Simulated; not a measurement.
The system is Ac.

```
Ac
1.0
     0.00000    2.65550    2.65550
     2.65550    0.00000    2.65550
     2.65550    2.65550    0.00000
Ac
1
Direct
  0.00000 0.00000 0.00000
```

```yaml
Program: an electronic-structure code
Task: relaxation of cell and atoms
Functional: revPBE
Potentials_or_basis: built-in PAW earlier set
Cutoff: "590 eV (not typed: the program's choice for these potentials)"
k_mesh: 9 × 9 × 9
Occupations: fermi-dirac, width 0.05 eV
Spin: no spin polarisation
```

At the start: volume 37.45 Å³/atom.

Where does the relaxation end?

It ends after 5 steps and the volume is 46.91 Å³/atom (+25.3 %); space group Fm-3m (No. 225, to 0.05 Å).

Step by step:
```csv
step,energy change (eV),largest force (eV/Å),volume (Å³)
1,0.0000,0.0000,37.45
2,-0.1607,0.0000,43.20
3,-0.1844,0.0000,46.36
4,-0.1849,0.0000,46.91
5,-0.1852,0.0000,46.91
```

Final structure:
```
Ac
1.0
     0.00000    2.86247    2.86247
     2.86247    0.00000    2.86247
     2.86247    2.86247    0.00000
Ac
1
Cartesian
  0.0000 0.0000 0.0000
```

Caveat: the volume moved by over 15 %; the plane-wave basis is chosen anew once the cell has moved, so the energies of steps on either side of that aren't comparable; the PAW data sets come from PBE, with cores solved anew for the run's functional, which leaves a small shift of forces and pressure.

Run time: the revPBE cell relaxation behind this took 10 s of wall time on 2 threads of Arm Neoverse V1, with a peak memory of 0.41 GiB. The command was `dft run input.yaml --threads 2 --pin off --max-ram 5632MiB --backend cpu --events-out ev --progress --plain --runs-dir out`. The host was shared, and the program was a development build.
